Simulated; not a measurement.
**BiPbIO2: the band gap up the ladder of functionals**

The task here is to estimate one member of a computed series from the others.

The runs shown are made with an electronic-structure code. PAW datasets, plane waves. (Simulation; spin polarisation is off.)

### The system as given

The cell was relaxed beforehand with r2SCAN+rVV10.

The symmetry is I4mm (No. 107, tetragonal); a = 4.017 Å, c = 13.682 Å in the conventional setting, 22.08 Å³ an atom. Bi has 4 O at 2.27 Å; Pb has 4 O at 2.40 Å; I has 4 Bi at 3.57 Å and 4 Pb at 3.66 Å and 4 O at 3.80 Å and 4 I at 4.02 Å; O has 2 Bi at 2.27 Å and 2 Pb at 2.40 Å.

Coordinates:

```cif
data_structure
_symmetry_space_group_name_H-M 'P 1'
_symmetry_Int_Tables_number 1
_cell_length_a 7.4073
_cell_length_b 7.4073
_cell_length_c 7.4073
_cell_angle_alpha 148.537
_cell_angle_beta 148.537
_cell_angle_gamma 45.093
_cell_volume 110.38
loop_
_atom_site_label
_atom_site_type_symbol
_atom_site_fract_x
_atom_site_fract_y
_atom_site_fract_z
_atom_site_occupancy
Bi1 Bi 0.33452 0.33452 0.00000 1
Pb1 Pb 0.66019 0.66019 0.00000 1
I1 I 0.99203 0.99203 0.00000 1
O1 O 0.75663 0.25663 0.50000 1
O2 O 0.25663 0.75663 0.50000 1
```

Set-up of the first run:

input.yaml reads:

```yaml
crystal:
  lattice:
    - [-2.0083571558, 2.0083571558, 6.8411714457]
    - [2.0083571558, -2.0083571558, 6.8411714457]
    - [2.0083571558, 2.0083571558, -6.8411714457]
  atoms:
    - { symbol: Bi, position: [0.3345210853, 0.3345210853, 0.0] }
    - { symbol: Pb, position: [0.6601925372, 0.6601925372, 0.0] }
    - { symbol: I, position: [0.9920292887, 0.9920292887, 0.0] }
    - { symbol: O, position: [0.7566280444, 0.2566280444, 0.5] }
    - { symbol: O, position: [0.2566280444, 0.7566280444, 0.5] }
kpoints:
  mp_grid: { grid: [10, 10, 10] }
  band_path:
    path:
      - [[0.0, 0.0, 0.0], [-1.099636364118e-18, 1.099636364118e-18, 0.5], [0.25, 0.25, 0.25], [2.147306516316e-17, 0.5, -2.147306516316e-17], [0.0, 0.0, 0.0], [0.5, 0.5, -0.5], [0.2715457172394, 0.7284542827606, -0.2715457172394]]
      - [[-0.2715457172394, 0.2715457172394, 0.2715457172394], [0.0, 0.0, 0.0]]
      - [[-1.099636364118e-18, 1.099636364118e-18, 0.5], [-0.04309143447874, 0.04309143447874, 0.5]]
      - [[0.5, 0.5, -0.04309143447874], [0.5, 0.5, -0.5]]
    npoints: 10
hamiltonian:
  xc: pbe
scf:
  occupations: { method: fermi_dirac, width: 0.02 }
  n_extra_bands: 5
output:
  forces: true
  stress: true
  eigenvalues: true
```

Launch:

```sh
dft run input.yaml --threads 2 --pin off --max-ram 29491MiB --backend cpu --events-out ev --progress --plain --runs-dir out
```

Steps of the session up to this table: PBE band path; r2SCAN at the same geometry; HSE06; PBE+SOC; Single point with PBE0; LDA at the same geometry; DDH-PBE0 at the same geometry; LC-ωPBE at the same geometry.

One of the session's tables, all rows but one given; the rest of the session is left out.

| level | gap (eV) |
| --- | --- |
| PBE | 1.79 |
| r2SCAN | ? |
| HSE06 | 2.57 |
| PBE+SOC | 1.35 |
| PBE0 | 3.23 |
| LDA | 1.69 |
| DDH-PBE0 | 2.56 |
| LC-ωPBE | 7.00 |

Estimate the missing values for r2SCAN.

**Answer.** gap (eV): 2.15. In the column «gap (eV)» it lies between PBE (1.79) and DDH-PBE0 (2.56).

Meshes: PBE 10×10×10, r2SCAN 10×10×10, HSE06 6×6×6, PBE+SOC 10×10×10, PBE0 6×6×6, LDA 10×10×10, DDH-PBE0 6×6×6, LC-ωPBE 6×6×6.

PBE+SOC gives the least gap, 1.35 eV, and LC-ωPBE the largest, 7.00 eV. PBE reaches 69 % of the HSE06 value, and r2SCAN 84 %. PBE0 lies 0.66 eV above HSE06, which differs from it by screening the long-range exchange.

Caveats from the session: Warnings in the runs' records: stress scf threshold loose, stress exchange threshold loose.

Timing: 8 timed runs behind this (inputs of 5 atoms) took 16 s to 4.2 min of wall time each (median 92 s), on 2 threads of AMD EPYC 7R13 (Zen 3), plus one NVIDIA H100 GPU for 5 of the runs. For example: LDA single point, 16 s on 2 threads; PBE band structure, 19 s on 2 threads; r2SCAN single point, 35 s on 2 threads; HSE06 single point, 2.5 min on one NVIDIA H100 GPU, with 2 threads; PBE0 single point, 2.6 min on one NVIDIA H100 GPU, with 2 threads; LC-wPBE single point, 2.6 min on one NVIDIA H100 GPU, with 2 threads. The times give a sense of scale, and aren't a controlled comparison. The hosts were shared, so the times are rough. The program was a development build.
